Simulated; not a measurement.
Sensitivity of the gradients in CsAlMo2O8 to the input

Cell: a COD entry, atoms as given.

Space group P-3m1 (No. 164); a = 5.5510, c = 8.0370 Å, γ = 120.00°.

```csv
site,Wyckoff,site symmetry,x,y,z
Cs,1a,-3m.,0.0000,0.0000,0.0000
Al,1b,-3m.,0.0000,0.0000,0.5000
Mo,2d,3m.,0.3333,0.6667,0.7040
O5,2d,3m.,0.3333,0.6667,0.9182
O7,6i,.m.,0.1585,0.3170,0.6377
```

One atom of each set is listed.

Reference run. Level of theory: DFT, PBE, plane waves and PAW, scalar-relativistic, 420 eV cutoff, Γ-centred 5×5×3 k-points, Fermi–Dirac smearing 0.02 eV.

(1) The input is changed as follows: `hamiltonian.pseudopotentials`: {kind: paw} → {kind: paw, source: dft}. What happens to V_zz (10²¹ V/m²) and η?

Answers

(1) 

```json
{"site": "Cs", "V_zz reference": "-1.89", "η reference": "0.00", "V_zz changed": "-1.92", "η changed": "0.00"}
{"site": "Al", "V_zz reference": "-0.065", "η reference": "0.00", "V_zz changed": "-0.081", "η changed": "0.00"}
{"site": "Mo", "V_zz reference": "3.68", "η reference": "0.00", "V_zz changed": "4.24", "η changed": "0.00"}
{"site": "O5", "V_zz reference": "0.99", "η reference": "0.00", "V_zz changed": "0.98", "η changed": "0.00"}
{"site": "O7", "V_zz reference": "3.71", "η reference": "0.33", "V_zz changed": "3.66", "η changed": "0.34"}
```

The largest change of V_zz is on Mo, from 3.68 to 4.24. In per cent, |V_zz| changes by +2 on Cs, +15 on Mo, -1 on O (all sites that start above 0.5). The cutoff that the program takes moves with it, from 420 to 930 eV. The changed run reads another set of PAW files, with 96 valence electrons a neutral cell instead of 88. SCF iterations: 8 and 12.

On the reference run: The calculated pressure of 5 GPa (PBE) comes partly from the unrelaxed atoms: it is 2.4 GPa once they are relaxed in the same cell. The largest force is 0.7 eV/Å, so the atoms aren't at the calculated equilibrium and relaxing them would move these values. Without spin–orbit coupling (the program notes it for Cs and Mo) the gradients can shift by some per cent, and by up to a factor of two, as the program warns.

Timing: 3 timed runs behind this (inputs of 12 atoms) needed 12 to 53 s of wall time each, on one thread of Arm Neoverse V2. Launch command: `dft run input.yaml --threads 1 --pin off --max-ram 2560MiB --backend cpu --events-out ev --progress --plain --runs-dir out`. The hosts were shared, and the program was a development build.
